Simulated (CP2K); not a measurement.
Crystal: AgSbO3.

```xyz
10
Lattice="6.3659 0.0000 0.0000 4.1243 4.8492 0.0000 4.1243 1.9065 4.4587" Properties=species:S:1:pos:R:3 pbc="T T T"
Sb   12.2344    5.6555    3.7325
Sb    2.3801    1.1002    0.7261
Ag    9.3354    4.3154    2.8481
Ag    5.2791    2.4403    1.6106
O     9.1583    1.9653    2.4976
O     7.1840    2.2170    0.1969
O     6.3432    1.7679    3.6336
O     8.2714    4.9878    0.8251
O     7.4305    4.5387    4.2618
O     5.4563    4.7904    1.9611
```

The cell is a database's computed one.

Program: CP2K 2026.2. Alike in all runs: task band structure; no spin polarisation; cell as given; k mesh 6 × 6 × 6.

**Question.** Order these runs on this cell by their pressure, lowest first.
A. level LDA; potentials or basis GTH_POTENTIALS Sb GTH-PADE-q5, Ag GTH-PADE-q11, O GTH-PADE-q6; TZVP-MOLOPT-PBE-GTH basis; smearing fermi-dirac 0.05 eV; EPS_DEFAULT 1.0E-10; NGRIDS 5; points a segment of the path (NPOINTS) 10; CUTOFF of the grids 600 Ry
B. level r2SCAN; potentials or basis POTENTIAL_UZH Sb GTH-SCAN-q5, Ag GTH-SCAN-q11, O GTH-SCAN-q6; TZVP-MOLOPT-SCAN-GTH basis; smearing fermi-dirac 0.0259 eV; EPS_DEFAULT 1.0E-10; NGRIDS 5; points a segment of the path (NPOINTS) 8; CUTOFF of the grids 850 Ry
C. level PBEsol; potentials or basis POTENTIAL_UZH Sb GTH-PBE-q5, Ag GTH-PBE-q11, O GTH-PBE-q6; TZVP-MOLOPT-PBE-GTH basis; smearing fermi-dirac 0.05 eV; EPS_DEFAULT 1.0E-9; NGRIDS 4; points a segment of the path (NPOINTS) 10; CUTOFF of the grids 600 Ry

**Answer.** A (-0.4 GPa), B (1.8 GPa), C (8.6 GPa).

Caveats: the basis of atomic orbitals isn't converged, which shifts pressures, moduli and gaps; the potentials were made for another functional, which shifts forces and pressure (some runs).

Wall time of the runs with 10 atoms in the input: LDA band structure, 2.2 min; PBEsol band structure, 2.4 min; r2SCAN band structure, 4.8 min. They ran on 3 MPI ranks of Arm Neoverse N1. Launch command: `OMP_NUM_THREADS=1 mpirun -n 3 cp2k.psmp -i agsbo3_bands.inp -o agsbo3_bands.out`. This isn't a like-for-like benchmark. The hosts were shared, so the times are rough.
